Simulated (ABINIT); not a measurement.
**SiC (Moissanite 3C): band structure with PBE**

**The experiment to reproduce.**

“Insight into the structural, elastic and electronic properties of a new orthorhombic 6O-SiC polytype”, 2020, pmc:7200658 quotes, for a bulk crystal of SiC: band gap 2.4 eV (indirect).

Crystal: SiC (Moissanite 3C).

```xyz
2
Lattice="0.0000 2.1790 2.1790 2.1790 0.0000 2.1790 2.1790 2.1790 0.0000" Properties=species:S:1:pos:R:3 pbc="T T T"
Si    0.0000    0.0000    0.0000
C     3.2685    3.2685    3.2685
```

- Program: ABINIT 10.8.3 (patched build)
- Task: band structure
- Functional: PBE
- Potentials or basis: PseudoDojo NC SR PBE v0.4 stringent
- Cutoff: 1116 eV
- k mesh: 10 × 10 × 10
- Occupations: fermi-dirac, width 0.05 eV
- Spin: no spin polarisation

```yaml
Pressure: 3.2 GPa
Band_gap_on_the_k_mesh: 1.36 eV, indirect (least direct gap 4.55 eV)
Band_gap_along_the_path: 1.36 eV, indirect (least direct gap 4.55 eV)
Valence_electrons_inside_the_program's_atomic_spheres: Si 1.91; C 4.22
```

Levels at the corners of the path, in eV from the valence-band top:
| point | band 2 | band 3 | band 4 | band 5 | band 6 | band 7 |
| --- | --- | --- | --- | --- | --- | --- |
| Γ | 0.00 | 0.00 | 0.00 | 6.22 | 7.31 | 7.31 |
| X | -7.80 | -3.19 | -3.19 | 1.36 | 4.33 | 14.00 |
| W | -7.03 | -4.99 | -4.69 | 5.21 | 9.44 | 9.45 |
| K | -7.28 | -5.55 | -2.60 | 3.11 | 7.78 | 11.84 |
| Γ | 0.00 | 0.00 | 0.00 | 6.22 | 7.31 | 7.31 |
| L | -8.54 | -1.05 | -1.05 | 5.43 | 7.24 | 7.24 |
| U | -7.28 | -5.55 | -2.60 | 3.11 | 7.78 | 11.84 |
| W | -7.03 | -4.99 | -4.69 | 5.21 | 9.44 | 9.45 |
| L | -8.54 | -1.05 | -1.05 | 5.43 | 7.24 | 7.24 |
| K | -7.28 | -5.55 | -2.60 | 3.11 | 7.78 | 11.84 |

Wall time 55 s on 1 thread of Arm Neoverse V1 (shared host), peak memory 0.11 GiB.

A measured gap of SiC is 2.4 eV (indirect; quoted in “Insight into the structural, elastic and electronic properties of a new orthorhombic 6O-SiC polytype”, 2020, pmc:7200658); the calculated 1.36 eV misses it by -1.04 eV. The value is that of PBE, without temperature or zero-point motion. Semilocal functionals fall short of measured gaps as a rule.
